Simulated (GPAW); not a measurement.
# PrAg (Pm-3m) in GPAW: single point with PBE

Aim: the single point of PrAg with PBE.

Everything below comes from runs of GPAW 26.7.0. Logs are shortened: lines on timing, memory, paths and dates and some standing lists are left out, and cuts for length are marked. The log counts tension as positive stress, the text compression.

## 1. Starting point

It takes space group Pm-3m (No. 221, cubic). The conventional cell has a = 3.780 Å, b = 3.780 Å, c = 3.780 Å, α = 90.00°, β = 90.00°, γ = 90.00°. Around Pr (site symmetry m-3m) lie 8 Ag at 3.27 Å. Ag (site symmetry m-3m) has 8 Pr at 3.27 Å as nearest neighbours.

## 2. Single point, PBE, collinear spin, ferromagnetic start

run.py

```python
from ase.io import read
from gpaw import PW
from gpaw.dft import DFT

atoms = read('POSCAR')
atoms.set_initial_magnetic_moments([2.0, 0.0])

dft = DFT(atoms,
          mode=PW(800),
          xc='PBE',
          kpts={'size': (7, 7, 7), 'gamma': True},
          occupations={'name': 'fermi-dirac', 'width': 0.05},
          nbands=31,
          convergence={'density': 1e-05, 'energy': 1e-05},
          maxiter=150,
          txt='gpaw.txt')
print(f'Energy: {dft.calculate_energy():.6f} eV')
print('Forces (eV/A):')
print(dft.calculate_forces().round(4))
print('Stress (eV/A^3):', dft.calculate_stress().round(6))
print('Moments:', dft.magmoms()[1].round(3))
dft.write_gpw_file('gs.gpw')
```

POSCAR

```
PrAg
1.0
    3.7800000000      0.0000000000      0.0000000000
    0.0000000000      3.7800000000      0.0000000000
    0.0000000000      0.0000000000      3.7800000000
Pr Ag
1 1
Direct
    0.5000000000      0.5000000000      0.5000000000
    0.0000000000      0.0000000000      0.0000000000
```

Potentials or basis: GPAW PAW data sets (gpaw-data 1.2.1), pw.

Started as:

```
> OMP_NUM_THREADS=1 python run.py
```

gpaw.txt:

```text
Diagonalizing LCAO Hamiltonian
Converting LCAO to pw mode
   .--------.
  /|        |
 * |        |
 | |        |
 | |  Pr    |
 | .--------.
 |/        /
 Ag-------*

Atoms  # Å, Bohr magnetons
|   | symbol |        x |        y |        z |    initial magnetic moments |
|---|--------|----------|----------|----------|-----------------------------|
| 0 |     Pr | 1.890000 | 1.890000 | 1.890000 | ( 0.0000,  0.0000,  2.0000) |
| 1 |     Ag | 0.000000 | 0.000000 | 0.000000 | ( 0.0000,  0.0000,  0.0000) |

Unit cell  # Å
| periodic |        x |        y |        z |  lengths |    angles |
|----------|----------|----------|----------|----------|-----------|
|      yes | 3.780000 | 0.000000 | 0.000000 | 3.780000 | 90.000000 |
|      yes | 0.000000 | 3.780000 | 0.000000 | 3.780000 | 90.000000 |
|      yes | 0.000000 | 0.000000 | 3.780000 | 3.780000 | 90.000000 |

Number of symmetries: 48
Symmetry operations  # r_c * U_cc + t_c -> r_c
|    | kind |            matrix            |
|----|------|------------------------------|
|  0 |  E   |  1, 0, 0,  0, 1, 0,  0, 0, 1 |
|  1 |  σ   |  1, 0, 0,  0, 1, 0,  0, 0,-1 |
|  2 |  σ   |  1, 0, 0,  0, 0, 1,  0, 1, 0 |
|  3 |  C4  |  1, 0, 0,  0, 0, 1,  0,-1, 0 |
|  4 |  C4  |  1, 0, 0,  0, 0,-1,  0, 1, 0 |
|  5 |  σ   |  1, 0, 0,  0, 0,-1,  0,-1, 0 |
|  6 |  σ   |  1, 0, 0,  0,-1, 0,  0, 0, 1 |
|  7 |  C2  |  1, 0, 0,  0,-1, 0,  0, 0,-1 |
|  8 |  σ   |  0, 1, 0,  1, 0, 0,  0, 0, 1 |
|  9 |  C2  |  0, 1, 0,  1, 0, 0,  0, 0,-1 |
| 10 |  C3  |  0, 1, 0,  0, 0, 1,  1, 0, 0 |
| 11 |  S6  |  0, 1, 0,  0, 0, 1, -1, 0, 0 |
| 12 |  S6  |  0, 1, 0,  0, 0,-1,  1, 0, 0 |
| 13 |  C3  |  0, 1, 0,  0, 0,-1, -1, 0, 0 |
| 14 |  C4  |  0, 1, 0, -1, 0, 0,  0, 0, 1 |
| 15 |  S4  |  0, 1, 0, -1, 0, 0,  0, 0,-1 |
| 16 |  C3  |  0, 0, 1,  1, 0, 0,  0, 1, 0 |
| 17 |  S6  |  0, 0, 1,  1, 0, 0,  0,-1, 0 |
| 18 |  σ   |  0, 0, 1,  0, 1, 0,  1, 0, 0 |
| 19 |  C4  |  0, 0, 1,  0, 1, 0, -1, 0, 0 |
| 20 |  C2  |  0, 0, 1,  0,-1, 0,  1, 0, 0 |
| 21 |  S4  |  0, 0, 1,  0,-1, 0, -1, 0, 0 |
| 22 |  S6  |  0, 0, 1, -1, 0, 0,  0, 1, 0 |
| 23 |  C3  |  0, 0, 1, -1, 0, 0,  0,-1, 0 |
| 24 |  S6  |  0, 0,-1,  1, 0, 0,  0, 1, 0 |
| 25 |  C3  |  0, 0,-1,  1, 0, 0,  0,-1, 0 |
| 26 |  C4  |  0, 0,-1,  0, 1, 0,  1, 0, 0 |
| 27 |  σ   |  0, 0,-1,  0, 1, 0, -1, 0, 0 |
| 28 |  S4  |  0, 0,-1,  0,-1, 0,  1, 0, 0 |
| 29 |  C2  |  0, 0,-1,  0,-1, 0, -1, 0, 0 |
| 30 |  C3  |  0, 0,-1, -1, 0, 0,  0, 1, 0 |
| 31 |  S6  |  0, 0,-1, -1, 0, 0,  0,-1, 0 |
| 32 |  C4  |  0,-1, 0,  1, 0, 0,  0, 0, 1 |
| 33 |  S4  |  0,-1, 0,  1, 0, 0,  0, 0,-1 |
| 34 |  S6  |  0,-1, 0,  0, 0, 1,  1, 0, 0 |
| 35 |  C3  |  0,-1, 0,  0, 0, 1, -1, 0, 0 |
| 36 |  C3  |  0,-1, 0,  0, 0,-1,  1, 0, 0 |
| 37 |  S6  |  0,-1, 0,  0, 0,-1, -1, 0, 0 |
| 38 |  σ   |  0,-1, 0, -1, 0, 0,  0, 0, 1 |
| 39 |  C2  |  0,-1, 0, -1, 0, 0,  0, 0,-1 |
| 40 |  σ   | -1, 0, 0,  0, 1, 0,  0, 0, 1 |
| 41 |  C2  | -1, 0, 0,  0, 1, 0,  0, 0,-1 |
| 42 |  C2  | -1, 0, 0,  0, 0, 1,  0, 1, 0 |
| 43 |  S4  | -1, 0, 0,  0, 0, 1,  0,-1, 0 |
| 44 |  S4  | -1, 0, 0,  0, 0,-1,  0, 1, 0 |
| 45 |  C2  | -1, 0, 0,  0, 0,-1,  0,-1, 0 |
| 46 |  C2  | -1, 0, 0,  0,-1, 0,  0, 0, 1 |
| 47 |  i   | -1, 0, 0,  0,-1, 0,  0, 0,-1 |

BZ-sampling:
  Number of BZ points: 343
  Number of IBZ points: 20

  Monkhorst-Pack size: [7, 7, 7]
  Monkhorst-Pack shift: [0, 0, 0]

K-points  # in reciprocal-cell coordinates
|     |                                coordinates |     weight |
|-----|--------------------------------------------|------------|
|   0 | (  0.00000000,   0.00000000,   0.00000000) | 0.00291545 |
|   1 | (  0.14285714,   0.00000000,   0.00000000) | 0.01749271 |
|   2 | (  0.14285714,   0.14285714,   0.00000000) | 0.03498542 |
|   3 | (  0.14285714,   0.14285714,   0.14285714) | 0.02332362 |
|   4 | (  0.28571429,   0.00000000,   0.00000000) | 0.01749271 |
|   5 | (  0.28571429,   0.14285714,   0.00000000) | 0.06997085 |
|   6 | (  0.28571429,   0.14285714,   0.14285714) | 0.06997085 |
|   7 | (  0.28571429,   0.28571429,   0.00000000) | 0.03498542 |
|   8 | (  0.28571429,   0.28571429,   0.14285714) | 0.06997085 |
|   9 | (  0.28571429,   0.28571429,   0.28571429) | 0.02332362 |
| ... |                                            |            |
|  19 | (  0.42857143,   0.42857143,   0.42857143) | 0.02332362 |

Plane wave coefficients: 2790
Cutoff: 800.0 eV

Spin-components: 2 (collinear spins)
Bands:           31
Projectors:      14
Spin-degeneracy: 1
Datatype:        complex128

Density:
  Valence electrons: 30.0
  Components: 2
  Grid points: [25 25 25]
  Charge: 0.0  # |e|

Potential:
  Grid points: [25 25 25]

species:
  Pr:
    name:    Praseodymium
    Z:       59.0
    valence: 13
    core:    46
    charge:  0.0  # [|e|]
    compensation charges:
      type: gauss
      rc: 0.35  # [Å]
      lmax: 2
    cutoffs:
      filter: 1.17  # [Å]
      core: 2.12  # [Å]
    projectors
    | kind |    occ | energy [eV] | rcut [Å] |
    |------|--------|-------------|----------|
    |   5s |  2.000 |     -39.028 |    1.164 |
    |   6s |  2.000 |      -3.462 |    1.164 |
    |   5p |  6.000 |     -21.474 |    1.164 |
    |   6p |  0.000 |      -1.245 |    1.164 |
    |   5d |  0.000 |      -2.024 |    1.164 |
    |   4f |  3.000 |      -1.247 |    1.164 |
    |    d |        |      25.188 |    1.164 |
    |    f |        |      25.964 |    1.164 |

    Using partial waves for Pr as LCAO basis

  Ag:
    name:    Silver
    Z:       47.0
    valence: 17
    core:    30
    charge:  0.0  # [|e|]
    compensation charges:
      type: gauss
      rc: 0.40  # [Å]
      lmax: 2
    cutoffs:
      filter: 2.35  # [Å]
      core: 2.19  # [Å]
    projectors
    | kind |    occ | energy [eV] | rcut [Å] |
    |------|--------|-------------|----------|
    |   5s |  1.000 |      -4.401 |    1.286 |
    |   4p |  6.000 |     -58.577 |    1.328 |
    |   5p |  0.000 |      -0.738 |    1.328 |
    |   4d | 10.000 |      -7.446 |    1.180 |
    |    s |        |      22.811 |    1.286 |
    |    d |        |      19.766 |    1.180 |

    Using partial waves for Ag as LCAO basis

Reference energy: -395957.373543  # eV

eigensolver:
  PPCG
  Converge bands: occupied
  niter=2

density mixing:
  MSR1-Mixer
  Pratt-step length: 0.05
  Maximum mixing coefficient: 0.75
  Old densities: 10
  SVD Regularization: 0.005
  Good broyden scale: 1.0
  Trust region scale: 1.0
  Backstep threshold: 4.0
  History deletion threshold: 6.0
  Fourier metric: weight=20.0, sigma=0.015

occupation numbers:
  Fermi-Dirac:
    width: 0.0500  # eV

poisson solver:
  ecut: 6400.0  # eV

xc functional:
  name: PBE with 2 nearest neighbor stencil

convergence criteria:
- Maximum integral of absolute [dens]ity change: 1e-05 electrons / valence electron
- Maximum [total energy] change in last 3 cyles: 1e-05 eV / valence electron
- Maximum integral of absolute [eigenst]ate change: 4e-08 eV^2 / valence electron
maximum number of iterations: 150

SCF iterations
|iter     | |      energy | eigst |  dens |  magmom |
|---------|-|-------------|-------|-------|---------|
|iter:   1| |  -18.108232 | -0.30 |       |  +2.0034|
|iter:   2| |  -13.684347 | -2.01 | -0.62 |  +1.9104|
|iter:   3| | -104.258076 | +0.81 | -0.66 |  +0.8305|
|iter:   4| |  -11.284146 | -0.28 | -0.07 |  +0.9645|
|iter:   5| |   -9.017455 | -1.32 | -0.95 |  +1.2748|
|iter:   6| |   -8.552213 | -1.87 | -1.14 |  +1.2184|
|iter:   7| |   -8.307840 | -2.04 | -0.90 |  +1.4007|
|iter:   8| |   -8.230768 | -3.02 | -1.30 |  +1.4250|
|iter:   9| |   -8.272389 | -3.45 | -1.20 |  +1.4812|
|iter:  10| |   -8.214601 | -2.30 | -1.33 |  +1.8130|
|iter:  11| |   -8.323272 | -2.58 | -1.54 |  +2.0991|
|iter:  12| |   -8.266856 | -2.82 | -1.33 |  +2.2598|
|iter:  13| |   -8.271250 | -4.10 | -1.90 |  +2.3850|
|iter:  14| |   -8.273255 | -3.95 | -2.09 |  +2.5794|
|iter:  15| |   -8.273486 | -5.16 | -2.70 |  +2.5873|
|iter:  16| |   -8.273725 | -5.47 | -2.78 |  +2.5950|
|iter:  17| |   -8.273764c| -6.50 | -3.45 |  +2.5979|
|iter:  18| |   -8.273790c| -6.77 | -3.98 |  +2.6004|
|iter:  19| |   -8.273799c| -7.58c| -4.32 |  +2.6012|
|iter:  20| |   -8.273800c| -7.75c| -5.21c|  +2.6012|
SCF steps: 20
Energy contributions relative to reference atoms: (reference = -395957.373543)

Energy contributions:
  Kinetic:         -50.346075
  Coulomb:          40.058810
  Zero:              2.151691
  External:          0.000000
  Xc:               -0.064491
  Entropy:          -0.147470
  Spinorbit:         0.000000
  ----------------------------
  Free energy:      -8.347535
  Extrapolated:     -8.273800

Forces  # eV/Ang
|        x |        y |        z |
|----------|----------|----------|
|  0.00000 | -0.00000 |  0.00000 |  # Pr   0
| -0.00000 | -0.00000 | -0.00000 |  # Ag   1

Stress tensor  # eV/Ang^3
|        x |        y |        z |
|----------|----------|----------|
| 0.005793 | 0.000000 | 0.000000 |
| 0.000000 | 0.005793 | 0.000000 |
| 0.000000 | 0.000000 | 0.005793 |

Total magnetic moment: (0.000000, 0.000000, 2.601224)

Local magnetic moments
|        x |        y |        z |
|----------|----------|----------|
| 0.000000 | 0.000000 | 2.188127 |  # Pr   0
| 0.000000 | 0.000000 | 0.019230 |  # Ag   1

Writing to gs.gpw (mode='')

  __  _  _
 | _ |_)|_||  |
 |__||  | ||/\| - 26.7.0

Input parameters:
  mode=PW(ecut=800.0),
  convergence={'density': 1e-05, 'energy': 1e-05},
  kpts=MonkhorstPack(size=(7, 7, 7), gamma=True),
  maxiter=150,
  nbands=31,
  occupations=Occupations(name='fermi-dirac', width=0.05),
  xc=XC(name='PBE')
# Writing to gs.gpw (mode='')
```

Run time: 1.9 min. Hardware: 1 thread of Arm Neoverse V1, shared host; peak memory 0.25 GiB.

What came out:

```
Free energy            : -8.3475 eV
Pressure               : -0.9 GPa
Band gap on the k mesh : none (metal or under the smearing width)
Net moment             : 2.60 μB per cell
Site moments           : Pr +2.19; Ag +0.02 μB
```

Caveat: one-centre terms of the f shell are cut off; the magnetic or orbital state may not be the lowest; spin-orbit coupling is left out, which moves the levels of the heavy elements; without U or exact exchange the f levels are misplaced, which can close gaps and shift moments and volumes.
